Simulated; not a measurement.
**Levels of theory for GaAsO4 (P3_121)**

All numbers come from a PAW code. The values are computed, non-magnetic, and not measurements.

The cell is an 18-atom cell of GaAsO4 (P3_121) from a materials database; cell and atoms were relaxed with r2SCAN. Space group P3_121 (No. 152), trigonal; a = 4.998 Å, c = 11.438 Å in the conventional setting, 13.75 Å³ an atom. Around Ga lie 4 O at 1.83–1.84 Å; around As lie 4 O at 1.68–1.69 Å; around O lie 1 As at 1.68 Å and 1 Ga at 1.84 Å; around O lie 1 As at 1.69 Å and 1 Ga at 1.83 Å.

```cif
data_structure
_symmetry_space_group_name_H-M 'P3_121'
_symmetry_Int_Tables_number 152
_cell_length_a 4.9982
_cell_length_b 4.9982
_cell_length_c 11.4384
_cell_angle_alpha 90.000
_cell_angle_beta 90.000
_cell_angle_gamma 120.000
_cell_volume 247.47
loop_
_atom_site_label
_atom_site_type_symbol
_atom_site_symmetry_multiplicity
_atom_site_Wyckoff_symbol
_atom_site_fract_x
_atom_site_fract_y
_atom_site_fract_z
_atom_site_occupancy
Ga1 Ga 3 a 0.45101 0.00000 0.33333 1
As1 As 3 b 0.44910 0.00000 0.83333 1
O1 O 6 c 0.29569 0.39698 0.12829 1
O2 O 6 c 0.39756 0.31757 0.38310 1
```

Relaxed lattice by functional, symmetry kept:

| functional | k mesh | a (Å) | c (Å) | volume (Å³/atom) |
| --- | --- | --- | --- | --- |
| PBE | 6×6×2 | 5.111 | 11.636 | 14.62 |
| r2SCAN | 6×6×2 | 4.998 | 11.438 | 13.75 |

Gaps on the r2SCAN cell, each the least over its mesh and the special points:
```tsv
level	k mesh	gap (eV)	kind	edges	least direct gap (eV)
PBE	6×6×2	3.52	indirect	M → Γ	3.59
PBE+SOC	6×6×2	3.52	indirect	M → Γ	3.58
r2SCAN	6×6×2	4.14	indirect	M → Γ	4.20
HSE06	6×6×2	5.41	indirect	M → Γ	5.49
PBE0	6×6×2	6.15	indirect	M → Γ	6.24
```
PBE: smearing of 0.02 eV; the others have fixed occupations.
Wave cutoffs: 420 eV, 500 eV (r2SCAN).

HSE06 gives an indirect gap of 5.41 eV, from M to Γ; the least direct gap is 5.49 eV at Γ. Spin-orbit coupling changes the PBE gap by 0.00 eV, to 3.52 eV.

r2SCAN covers 33 % of the step from PBE to HSE06. For gaps to 0.1 eV, spin-orbit coupling (up to 0.01 eV here) can be left out. All these functionals give a gap of the same kind, indirect.

r2SCAN (ground state on 6×6×2): The clamped-ion dielectric constant comes out as 2.88 along x and y, 2.98 along z. Born charges, averaged over directions: Ga +3.03, As +3.60, O -1.66 e. The program notes that the ground state's band table doesn't vouch for all the bands that the response reads.

Only the levels marked +SOC include spin-orbit coupling.

The meshes of the hybrids are coarse, so their gaps aren't converged to the digits shown.

Time and hardware: 8 timed runs behind this (inputs of 18 atoms) took 9.8 s to 3.7 min of wall time each (median 22 s), on one NVIDIA H100 GPU, with 2 threads of AMD EPYC 7R13 (Zen 3). Of these: PBE band structure, 9.8 s; r2SCAN single point, 9.8 s; r2SCAN relaxation, 20 s; PBE relaxation, 24 s; HSE06 single point, 3.5 min; PBE0 single point, 3.7 min. This isn't a like-for-like benchmark. The hosts were shared, and the program was a development build.
